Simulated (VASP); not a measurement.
The system is AlH3.

```
Al H
1.0
     2.20370    1.27231    3.90353
    -2.20370    1.27231    3.90353
     0.00000   -2.54462    3.90353
Al H
2 6
Direct
  0.00000 0.00000 0.00000
  0.50000 0.50000 0.50000
  0.88262 0.25000 0.61738
  0.25000 0.61738 0.88262
  0.38262 0.11738 0.75000
  0.75000 0.38262 0.11738
  0.11738 0.75000 0.38262
  0.61738 0.88262 0.25000
```

The cell comes from a database or a generator and needn't be the stable form of this composition.

| Item | Value |
| --- | --- |
| Program | VASP 6.6.1 |
| Task | relaxation of cell and atoms |
| Functional | PBE |
| Potentials or basis | VASP PAW PBE potentials, release 64 (Al, H) |
| Cutoff | 600 eV |
| k mesh | 6 × 6 × 6 |
| Occupations | gaussian, width 0.02 eV |
| Spin | no spin polarisation |

At the start: pressure 2.4 GPa; volume 8.21 Å³/atom.

Where does the relaxation end?

Over 9 steps the energy falls by 2.2 meV/atom and the volume is 8.54 Å³/atom (+4.0 %); space group R-3c (No. 167, to 0.05 Å).

The path:
| step | energy change (eV) | largest force (eV/Å) | pressure (GPa) | volume (Å³) |
| --- | --- | --- | --- | --- |
| 1 | 0.0000 | 0.0589 | 2.45 | 65.67 |
| 2 | -0.0131 | 0.0080 | 0.93 | 66.87 |
| 3 | -0.0153 | 0.0238 | 0.01 | 67.65 |
| 4 | -0.0153 | 0.0221 | 0.05 | 67.61 |
| 5 | -0.0155 | 0.0208 | 0.05 | 67.64 |
| 6 | -0.0159 | 0.0167 | 0.05 | 67.76 |
| 7 | -0.0163 | 0.0084 | 0.03 | 68.00 |
| 8 | -0.0166 | 0.0082 | 0.02 | 68.08 |
| 9 | -0.0172 | 0.0072 | 0.00 | 68.31 |

Final structure:
```
Al H
1.0
     2.23486    1.29030    3.94824
    -2.23486    1.29030    3.94824
     0.00000   -2.58060    3.94824
Al H
2 6
Direct
  0.00000 0.00000 0.00000
  0.50000 0.50000 0.50000
  0.87904 0.25000 0.62096
  0.25000 0.62096 0.87904
  0.37904 0.12096 0.75000
  0.75000 0.37904 0.12096
  0.12096 0.75000 0.37904
  0.62096 0.87904 0.25000
```

The PBE cell relaxation behind this (8 atoms in its input) needed 3.6 min of wall time on one MPI rank of Intel Xeon Platinum 8375C (Ice Lake). Launch command: `mpirun -np 1 vasp_std > vasp.out`. The host was shared with other jobs.
